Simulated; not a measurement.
All numbers below come from DFT PBE, scalar-relativistic, plane waves, PAW. All cells share a 420 eV cutoff and Γ-centred k meshes spaced at most 0.3 Å⁻¹ (0.19 for metals, 2π included).

These are static lattice energies at zero pressure. Only the structures computed here compete, so a lower one can exist. For metals, differences of a few meV/atom aren't resolved. Spin–orbit coupling is left out. No run is spin-polarised.

Q: Which of these relaxed structures of Sb2Pt3 is the lowest in energy?
A. Space group Ibam (No. 72), orthorhombic, a = 6.577 Å, b = 11.126 Å, c = 5.396 Å. Sb is coordinated by 4 Pt at 2.62–2.72 Å, 2 Pt at 2.88 Å, 1 Pt at 3.07 Å and 2 Sb at 3.42 Å (next Sb at 3.90 Å); Pt on Wyckoff site j (4 atoms of the primitive cell) has 2 Sb at 2.62–2.72 Å, 2 Sb at 2.88 Å, 5 Pt at 2.95–3.19 Å and 1 Sb at 3.07 Å (next Pt at 3.62 Å); around Pt on Wyckoff site a (2 atoms of the primitive cell) lie 2 Pt at 2.70 Å, 4 Sb at 2.70 Å and 4 Pt at 3.04 Å.
B. Space group Pn-3m (No. 224), cubic, a = 6.150 Å. Sb is coordinated by 6 Pt at 2.66 Å; Pt has 4 Sb at 2.66 Å and 4 Pt at 3.07 Å.
C. Space group R32 (No. 155), trigonal, a = 6.781 Å, c = 8.122 Å. Sb is coordinated by 6 Pt at 2.66–2.76 Å; around Pt lie 4 Sb at 2.66–2.76 Å and 4 Pt at 2.89 Å.
D. Space group P4/mbm (No. 127), tetragonal, a = 7.419 Å, c = 3.606 Å. Around Sb lie 8 Pt at 2.74–2.89 Å; Pt on Wyckoff site a (2 atoms of the primitive cell) has 4 Sb at 2.76 Å and 10 Pt at 3.41–3.61 Å; Pt on Wyckoff site h (4 atoms of the primitive cell) is coordinated by 6 Sb at 2.74–2.89 Å and 1 Pt at 2.82 Å (next Pt at 3.41 Å).

A: A. The Ibam (No. 72) one; the nearest of the others lies 9 meV/atom higher.

Time and hardware: 6 of the runs behind this (PBE cell relaxation) took 14 s to 9.4 min of wall time each (median 3.2 min), on 1 to 4 threads of Arm Neoverse V1 or Arm Neoverse V2 (where recorded). Launch command of the longest: `dft run input.yaml --threads 1 --pin off --max-ram 2560MiB --backend cpu --events-out ev --progress --plain --runs-dir out`. Some hosts were shared, so the times are rough. The program was a development build.
